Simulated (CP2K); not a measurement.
# CdNi3N (Pm-3m) in CP2K: a series of runs, part 2 of 2

CP2K 2026.2.

## (7) Summary

| fixed moment (μB) | pressure (GPa) | moment (μB) |
| --- | --- | --- |
| 3.0 | 11.2 | 3.00 |
| 0.0 | 3.0 | 0.00 |
| 0.99 | 11.2 | 3.00 |
| 2.01 | 11.2 | 3.00 |
| 3.99 | 11.2 | 3.00 |

Alike in all rows: task single point; level PBE; potentials or basis POTENTIAL_UZH Cd GTH-PBE-q12, N GTH-PBE-q5; GTH_POTENTIALS Ni GTH-PBE-q18; DZVP-MOLOPT-PBE-GTH, DZVP-MOLOPT-SR-GTH basis; spin collinear, ferromagnetic start; cell as given; k mesh 5 × 5 × 5; smearing fermi-dirac 0.05 eV.

Caveats: the basis of atomic orbitals isn't converged, which shifts pressures, moduli and gaps; the moment is held away from its start (some runs).

Total energies depend on the potentials used, so only differences within one code and one set of settings carry meaning.

Timing: the PBE single point behind this (5 atoms in its input) needed 11 min on one thread of Intel Xeon Platinum 8259CL (Skylake/Cascade Lake). Launch command: `OMP_NUM_THREADS=1 cp2k.psmp -i cdni3n_scf.inp -o cdni3n_scf.out`. The host was shared, so the time is rough.
